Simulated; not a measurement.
**Ta3N5: the band gap up the ladder of functionals**

An exercise on one series of results from a longer session: the logs are not shown, and one member is left open.

Program: an electronic-structure code. PAW datasets, plane waves. The values are computed, spin-unpolarised, and not measurements.

## The cell

The cell was relaxed beforehand with r2SCAN.

The symmetry is Cmcm (No. 63, orthorhombic); conventional cell a = 3.872 Å, b = 10.260 Å, c = 10.297 Å, 12.79 Å³ an atom. Ta has 6 N at 2.05–2.14 Å; Ta has 6 N at 1.95–2.26 Å; N has 3 Ta at 1.95–2.05 Å; N has 4 Ta at 2.03–2.26 Å; N has 4 Ta at 2.05–2.23 Å.

As a file:

```cif
data_structure
_symmetry_space_group_name_H-M 'Cmcm'
_symmetry_Int_Tables_number 63
_cell_length_a 3.8724
_cell_length_b 10.2603
_cell_length_c 10.2973
_cell_angle_alpha 90.000
_cell_angle_beta 90.000
_cell_angle_gamma 90.000
_cell_volume 409.13
loop_
_atom_site_label
_atom_site_type_symbol
_atom_site_symmetry_multiplicity
_atom_site_Wyckoff_symbol
_atom_site_fract_x
_atom_site_fract_y
_atom_site_fract_z
_atom_site_occupancy
Ta1 Ta 4 c 0.50000 0.30325 0.25000 1
Ta2 Ta 8 f 0.00000 0.13334 0.44001 1
N1 N 8 f 0.50000 0.45302 0.38126 1
N2 N 8 f 0.00000 0.30790 0.57408 1
N3 N 4 c 0.50000 0.26304 0.75000 1
```

Set-up of the first run:

input.yaml

```yaml
crystal:
  lattice:
    - [1.9361819111, -5.1301484529, 0.0]
    - [1.9361819111, 5.1301484529, 0.0]
    - [0.0, 0.0, 10.2972511978]
  atoms:
    - { symbol: Ta, position: [0.1967456575, 0.8032543425, 0.75] }
    - { symbol: Ta, position: [0.8666643494, 0.1333356506, 0.9400056497] }
    - { symbol: Ta, position: [0.1333356506, 0.8666643494, 0.0599943503] }
    - { symbol: Ta, position: [0.1333356506, 0.8666643494, 0.4400056497] }
    - { symbol: Ta, position: [0.8032543425, 0.1967456575, 0.25] }
    - { symbol: Ta, position: [0.8666643494, 0.1333356506, 0.5599943503] }
    - { symbol: "N", position: [0.0469849497, 0.9530150503, 0.881264784] }
    - { symbol: "N", position: [0.6920975666, 0.3079024334, 0.0740784341] }
    - { symbol: "N", position: [0.3079024334, 0.6920975666, 0.9259215659] }
    - { symbol: "N", position: [0.6920975666, 0.3079024334, 0.4259215659] }
    - { symbol: "N", position: [0.2369602323, 0.7630397677, 0.25] }
    - { symbol: "N", position: [0.3079024334, 0.6920975666, 0.5740784341] }
    - { symbol: "N", position: [0.0469849497, 0.9530150503, 0.618735216] }
    - { symbol: "N", position: [0.9530150503, 0.0469849497, 0.381264784] }
    - { symbol: "N", position: [0.7630397677, 0.2369602323, 0.75] }
    - { symbol: "N", position: [0.9530150503, 0.0469849497, 0.118735216] }
kpoints:
  mp_grid: { grid: [8, 8, 4] }
  band_path:
    path:
      - [[0.0, 0.0, 0.0], [-0.5, 0.5, 0.0], [-0.28561003989, 0.71438996011, 0.0]]
      - [[0.28561003989, 0.28561003989, 0.0], [0.0, 0.0, 0.0], [0.0, 0.0, 0.5], [0.28561003989, 0.28561003989, 0.5]]
      - [[-0.28561003989, 0.71438996011, 0.5], [-0.5, 0.5, 0.5], [-0.5, 0.5, 0.0]]
      - [[0.0, 0.0, 0.0], [2.202946198389e-18, 0.5, 0.0], [2.202946198389e-18, 0.5, 0.5], [0.0, 0.0, 0.5], [-0.5, 0.5, 0.5]]
    npoints: 10
hamiltonian:
  xc: pbe
scf:
  occupations: { method: fermi_dirac, width: 0.02 }
  n_extra_bands: 8
output:
  forces: true
  stress: true
  eigenvalues: true
```

Steps of the session up to this table: Band structure with PBE; r2SCAN at the same geometry; HSE06; PBE+SOC; PBE0.

One table of the session follows, with a row left open; its other results are not shown here.

| level | gap (eV) |
| --- | --- |
| PBE | 1.26 |
| r2SCAN | 1.59 |
| HSE06 | 2.26 |
| PBE+SOC | ? |
| PBE0 | 2.96 |

Estimate the missing values for PBE+SOC.

**Answer.** gap (eV): 1.27. In the column «gap (eV)» it lies between PBE (1.26) and r2SCAN (1.59).

Meshes: PBE 8×8×4, r2SCAN 8×8×4, HSE06 4×4×2, PBE+SOC 8×8×4, PBE0 4×4×2

PBE reaches 56 % of the HSE06 value, and r2SCAN 71 %. PBE0 lies 0.70 eV above HSE06, which differs from it by screening the long-range exchange.

Limits of these values: Warnings in the runs' records: stress scf threshold loose, stress exchange threshold loose.

Cost: 5 timed runs behind this (inputs of 16 atoms) took 11 to 97 s of wall time each (median 21 s), on one NVIDIA H100 GPU, with 2 threads of AMD EPYC 7R13 (Zen 3). Of these: r2SCAN single point, 11 s; PBE band structure, 21 s; PBE0 single point, 92 s; HSE06 single point, 97 s. This isn't a like-for-like benchmark. The hosts were shared, so the times are rough. The program was a development build.
